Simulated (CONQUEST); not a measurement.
Crystal: SnS.

```
CELL_PARAMETERS angstrom
3.98700 0.00000 0.00000
0.00000 4.33400 0.00000
0.00000 0.00000 11.20000
ATOMIC_POSITIONS crystal
Sn 0.75044 0.87357 0.87733
Sn 0.25581 0.37851 0.61899
Sn 0.74607 0.62687 0.38143
Sn 0.25227 0.11504 0.11992
S 0.74190 0.52677 0.15252
S 0.24503 0.01606 0.34550
S 0.73995 0.96751 0.64773
S 0.26062 0.48079 0.85623
```

The cell isn't the ideal one: atoms moved at random, drawn with an rms of 0.05 Å.

Base run:

- Program: CONQUEST 1.3
- Functional: PBE
- Potentials or basis: PseudoDojo NC PBE, DZP, grid cutoff 120 Ha
- k mesh: 7 × 6 × 3
- Occupations: fermi-dirac, width 0.05 eV
- Spin: no spin polarisation

Its results: band gap on the k mesh 0.94 eV, indirect (least direct gap 1.03 eV); pressure 3.7 GPa; largest force 0.813 eV/Å.

Question: The run is repeated on the same cell with these changes: potentials or basis from PseudoDojo NC PBE, DZP, grid cutoff 120 Ha to PseudoDojo NC PBE, SZP, grid cutoff 120 Ha. What comes out?

Answer: Band gap on the k mesh 0.93 eV, indirect (least direct gap 1.09 eV); pressure 5.3 GPa; largest force 1.104 eV/Å.

Caveats: spin-orbit coupling is left out, which moves the levels of the heavy elements; an odd mesh through Γ misses points on the zone boundary, where band edges often lie; the basis of atomic orbitals isn't converged, which shifts pressures, moduli and gaps; the atomic basis is small (some runs).

Cost: of two timed runs behind this (PBE single point), the shorter took 55 s of wall time and the longer 92 s, on one thread of Intel Xeon 6975P-C (Granite Rapids). Launch command: `Conquest`. The hosts were shared, so the times are rough.
